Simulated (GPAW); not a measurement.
Runs of GPAW 26.7.0 on Ir. Symmetry: Fm-3m, No. 225, cubic system. Conventional cell: a = 3.831 Å, b = 3.831 Å, c = 3.831 Å, α = 90.00°, β = 90.00°, γ = 90.00°. Around Ir (site symmetry m-3m) lie 12 Ir at 2.71 Å. 

```tsv
task	level	potentials or basis	cell	smearing	eigensolver	optimizer	fmax	max steps	convergence	gap on the mesh (eV)	pressure (GPa)	relaxed volume (Å³/atom)
relaxation of cell and atoms	BLYP	PAW data sets generated in the run's folder for this functional, pw	relaxed	fermi-dirac 0.05 eV	davidson	LBFGS	0.01 eV/Å	40	density=1e-05 forces=0.0001	none	0.0	15.13
relaxation of cell and atoms	PBEsol	PAW data sets generated in the run's folder for this functional, pw	relaxed	fermi-dirac 0.05 eV	-	BFGS	0.02 eV/Å	60	density=1e-05 forces=0.0001	none	0.0	13.99
relaxation of cell and atoms	revPBE	the program's PAW data sets (release 1.2.1) made for this functional, pw	relaxed	fermi-dirac 0.05 eV	-	FIRE	0.02 eV/Å	100	density=1e-05 forces=0.0001	none	0.0	14.57
band structure	revPBE	the program's PAW data sets (release 1.2.1) made for this functional, pw	as given	fermi-dirac 0.05 eV	-	-	-	-	-	-	13.4	-
relaxation of cell and atoms	RPBE	the program's PAW data sets (release 1.2.1) made for this functional, pw	relaxed	fermi-dirac 0.05 eV	-	FIRE	0.02 eV/Å	40	density=1e-05 forces=0.0001	none	0.0	14.63
band structure	LDA	the program's PAW data sets (release 1.2.1) made for this functional, pw	as given	fermi-dirac 0.05 eV	-	-	-	-	-	-	-8.8	-
single point	RPBE	the program's PAW data sets (release 1.2.1) made for this functional, pw	as given	gaussian 0.02 eV	-	-	-	-	-	none	14.7	-
relaxation of cell and atoms	BLYP+D3(BJ)	PAW data sets generated in the run's folder for this functional, pw	relaxed	fermi-dirac 0.05 eV	davidson	FIRE	0.02 eV/Å	40	density=1e-05 forces=0.0001	none	0.2	(b)
band structure	PBEsol	PAW data sets generated in the run's folder for this functional, pw	as given	fermi-dirac 0.05 eV	-	-	-	-	-	-	(a)	-
relaxation of cell and atoms	revPBE+D4	the program's PAW data sets (release 1.2.1) made for this functional, pw	relaxed	fermi-dirac 0.05 eV	-	BFGS	0.01 eV/Å	40	density=1e-05 forces=0.0001	none	0.0	13.95
relaxation of cell and atoms	revPBE+D3(BJ)	the program's PAW data sets (release 1.2.1) made for this functional, pw	relaxed	fermi-dirac 0.05 eV	-	BFGS	0.05 eV/Å	100	density=1e-05 forces=0.0001	none	0.0	13.94
band structure	BLYP	PAW data sets generated in the run's folder for this functional, pw	as given	fermi-dirac 0.05 eV	davidson	-	-	-	-	-	26.1	-
```

Alike in all rows: no spin polarisation; k mesh 12 × 12 × 12; cutoff (eV) 600.

Fill in the values left out.

(a) -2.0; (b) 14.26.

Caveats: the real-space grid changes only in steps as the cell moves (some runs); spin-orbit coupling is left out, which moves the levels of the heavy elements (some runs); pairwise dispersion overbinds metals, which lowers pressure and volume (some runs); so large a pressure means that the cell lies far from this level's equilibrium, or that cutoff or potentials fall short (some runs).

A k mesh can miss the band edges, and the runs leave out spin-orbit coupling on Ir.

A gap of «none» marks a metal or a gap under the smearing width.

Runs at the PBE level aren't shown here.

Cost: 12 timed runs behind this took 11 to 84 s of wall time each (median 20 s), on one thread of Intel Xeon Platinum 8488C (Sapphire Rapids). For example: RPBE single point, 11 s; PBEsol band structure, 15 s; revPBE band structure, 16 s; PBEsol cell relaxation, 24 s; BLYP cell relaxation, 31 s; RPBE cell relaxation, 84 s. The times give a sense of scale, and aren't a controlled comparison. The hosts were shared with other jobs, which can slow a run.
